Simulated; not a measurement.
## A point defect in ZrO₂

These are results of DFT PBE, scalar-relativistic, plane waves, PAW, not measurements. Settings: 420 eV cutoff, 2×2×2 k-mesh, shifted by half a step, Gaussian smearing of 0.01 eV, collinear spin.

Host crystal, relaxed:

```
CELL_PARAMETERS angstrom
0.00000 2.55791 2.55791
2.55791 0.00000 2.55791
2.55791 2.55791 0.00000
ATOMIC_POSITIONS crystal
Zr 0.00000 0.00000 0.00000
O 0.25000 0.25000 0.25000
O 0.75000 0.75000 0.75000
```

Supercell of 48 atoms, rows in host cell vectors: 1 1 -3; 1 1 1; 1 -3 1. Atoms relax at the host's cell, keeping the symmetry that the supercell leaves at the site. The cell is small, so energies carry finite-size errors of tenths of an eV. The host's Kohn–Sham gap is 3.32 eV. Atoms are taken from and returned to the elements' standard states. Charged cells are corrected for image charges with the computed static dielectric tensor (mean 48.3) and aligned with the host's potential at far atoms (alignment terms reach 0.32 eV; the program doubts the alignment in some charges, where it is up to 0.32 eV). No band-filling term is added, and the Fermi level counts from the host's valence band top.

Starting moments were lost in some runs.

The defect is a foreign atom on a Zr site at (0.000, 0.000, 0.000) of the host cell.

```json
{"charge": "+1", "E_f at the valence band top (eV)": "2.18", "over the neutral state (eV)": "-0.01", "moment (μB)": "1.00", "largest move (Å)": "0.06", "atoms near the site": "8 O at 2.15 Å"}
{"charge": "0", "E_f at the valence band top (eV)": "2.20", "over the neutral state (eV)": "0.00", "moment (μB)": "0.00", "largest move (Å)": "0.06", "atoms near the site": "8 O at 2.16 Å"}
{"charge": "-1", "E_f at the valence band top (eV)": "4.62", "over the neutral state (eV)": "2.42", "moment (μB)": "1.00", "largest move (Å)": "0.03", "atoms near the site": "8 O at 2.21 Å"}
```

Among the charges computed the stable one is +1 at the valence band top, changing to 0 at 0.01 eV, changing to -1 at 2.42 eV. In charge +1, -1 the cell has partly filled bands: a level of the defect may be part filled, the carrier may sit in the host's bands, or levels may cross between the k points, so transitions that involve it are doubtful. Without the alignment that the program doubts, the level (+1/0) would lie at -0.31 eV, outside the gap, so these runs don't decide whether the defect changes charge there.

Question: Which element is it? Judge by the nearest distance in charge 0 and covalent radii.
A. S
B. Be
C. Ti
D. N
E. Ge

Answer: C. The nearest neighbour is O at 2.16 Å, and the summed covalent radii with O are 1.62 Å for Be, 1.86 Å for Ge, 1.37 Å for N, 1.71 Å for S, 2.26 Å for Ti, so Ti fits best. Bonds can miss such sums by a tenth of an ångström or more.

Run times: 7 of the runs behind this (inputs of 2 to 48 atoms) took 5.6 to 98 s of wall time each (median 39 s), on 1 to 4 threads of Arm Neoverse V1 or Arm Neoverse V2 (where recorded). Of these: PBE single point, 6.9 s on 4 threads; PBE relaxation (3 runs), 49 to 98 s each on 4 threads. Launch command of the longest: `dft run input.yaml --threads 4 --pin off --max-ram 6144MiB --backend cpu --events-out ev --progress --plain --runs-dir out`. The times give a sense of scale, and aren't a controlled comparison. Some machines were shared with other jobs. The program was a development build.
